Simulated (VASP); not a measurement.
Runs of VASP 6.6.1 on NbRu. Symmetry: Pm-3m, No. 221, cubic system. The conventional cell has a = 3.184 Å, b = 3.184 Å, c = 3.184 Å, α = 90.00°, β = 90.00°, γ = 90.00°. Around Nb (site symmetry m-3m) lie 8 Ru at 2.76 Å. Around Ru (site symmetry m-3m) lie 8 Nb at 2.76 Å. 

| task | level | potentials or basis | spin | cell | gap on the mesh (eV) | pressure (GPa) |
| --- | --- | --- | --- | --- | --- | --- |
| electric field gradients | PBE | VASP PAW PBE potentials, release 64 (Nb_sv, Ru_pv) | non-collinear, zero start, SOC | as given | - | (a) |
| electric field gradients | PBEsol | VASP PAW PBE potentials, release 64 (Nb_sv, Ru_pv) | off | functional pbesol, volume scaled by 0.96, PAW files | none | -0.5 |
| single point | PBE | VASP PAW PBE potentials, release 64 (Nb_sv, Ru_pv) | off | as given | none | -2.4 |
| single point | LDA | VASP PAW LDA potentials, release 64 (Nb_sv, Ru_pv) | off | as given | none | -14.0 |

Alike in all rows: k mesh 10 × 10 × 10; cutoff (eV) 520; smearing fermi-dirac 0.05 eV.

Task: Estimate the missing entries.

Result: (a) -1.6.

Caveats: the PAW data sets were made with another functional, which shifts forces and pressure a little (some runs).

A k mesh can miss the band edges, and rows without SOC leave out spin-orbit coupling on Nb, Ru.

A gap of «none» marks a metal or a gap under the smearing width.

Run times: 3 timed runs behind this (inputs of 2 atoms) took 11 s to 4.4 min of wall time each, on one MPI rank of Intel Xeon 6975P-C (Granite Rapids). Of these: PBE single point, 11 s. Launch command of the longest: `mpirun -np 1 vasp_ncl > vasp.out`. The hosts were shared, so the times are rough.
